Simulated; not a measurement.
**MnNi3 (Pm-3m): equation of state**

One table from this session's results is given with a row withheld; the runs are named, their logs left out.

Computed with an electronic-structure code (DFT PBE, scalar-relativistic, plane waves, PAW, unless a step's input says otherwise).

**Starting point**

Symmetry: Pm-3m, No. 221, cubic system. The conventional cell has a = 3.566 Å, b = 3.566 Å, c = 3.566 Å, α = 90.00°, β = 90.00°, γ = 90.00°. Mn (site symmetry m-3m) has 12 Ni at 2.52 Å as nearest neighbours. Ni (site symmetry 4/mmm) is surrounded by 4 Mn at 2.52 Å and 8 Ni at 2.52 Å.

As a file:

```
CELL_PARAMETERS angstrom
3.56569 0.00000 0.00000
0.00000 3.56569 0.00000
0.00000 0.00000 3.56569
ATOMIC_POSITIONS crystal
Mn 0.00000 0.00000 0.00000
Ni 0.00000 0.50000 0.50000
Ni 0.50000 0.00000 0.50000
Ni 0.50000 0.50000 0.00000
```

This cell comes from an earlier session at PBE: 11.334 Å³/atom at -0.01 GPa, on a 12×12×12 mesh.

Volume factors to run: 0.980, 1.020, 0.960, 1.040.

The first run:

The input, input.yaml:

```yaml
crystal:
  lattice:
    - [3.5417548876, 0.0, 0.0]
    - [0.0, 3.5417548876, 0.0]
    - [0.0, 0.0, 3.5417548876]
  atoms:
    - { symbol: Mn, position: [0.0, 0.0, 0.0], spin: 3.48 }
    - { symbol: Ni, position: [0.0, 0.5, 0.5], spin: 0.64 }
    - { symbol: Ni, position: [0.5, 0.0, 0.5], spin: 0.64 }
    - { symbol: Ni, position: [0.5, 0.5, 0.0], spin: 0.64 }
basis:
  ecutwfc: 420
  ecutrho_ratio: 4
kpoints:
  mp_grid: { grid: [12, 12, 12] }
hamiltonian:
  xc: pbe
scf:
  occupations: { method: gaussian, width: 0.05 }
output:
  forces: true
  stress: true
  eigenvalues: true
  populations: true
magnetization:
  spin_polarized: true
```

Command:

```bash
$ dft run input.yaml --threads 2 --pin off --max-ram 5120MiB --backend cpu --events-out ev --progress --plain --runs-dir out
```

Steps of the session up to this table: Scaling the volume by 0.980; At 1.020 of the relaxed volume; Volume × 0.960; Volume × 1.040.

One table of the session follows, with a row left open; its other results are not shown here.

It belongs to the step «The fit». 

| volume (Å³/atom) | energy (meV/atom) | pressure (GPa) | moment of atom 1 (μB) |
| --- | --- | --- | --- |
| 10.880 | 10.69 | 7.97 | 3.05 |
| 11.107 | ? | ? | ? |
| 11.334 | 0.00 | -0.01 | 3.17 |
| 11.560 | 2.37 | -3.24 | 3.23 |
| 11.787 | 8.95 | -6.10 | 3.29 |

**Question.** Estimate the row for volume (Å³/atom) = 11.107.

Worked estimate for «energy (meV/atom)». A straight line through the neighbours (10.880, 10.69) and (11.334, 0.00) gives 10.69 + (0.00 − 10.69) × (11.107 − 10.880) / (11.334 − 10.880) = 5.35; a parabola fitted to 3 rows on both sides gives 2.77.

As computed: energy (meV/atom): 2.50; pressure (GPa): 3.72; moment of atom 1 (μB): 3.11. In «energy (meV/atom)» the line misses by +2.85 and the parabola by +0.27.

Timing: 5 of the runs behind this (inputs of 4 atoms) needed 19 to 50 s of wall time each (median 20 s), on 2 threads of Arm Neoverse V1. The hosts were shared with other jobs. The program was a development build.
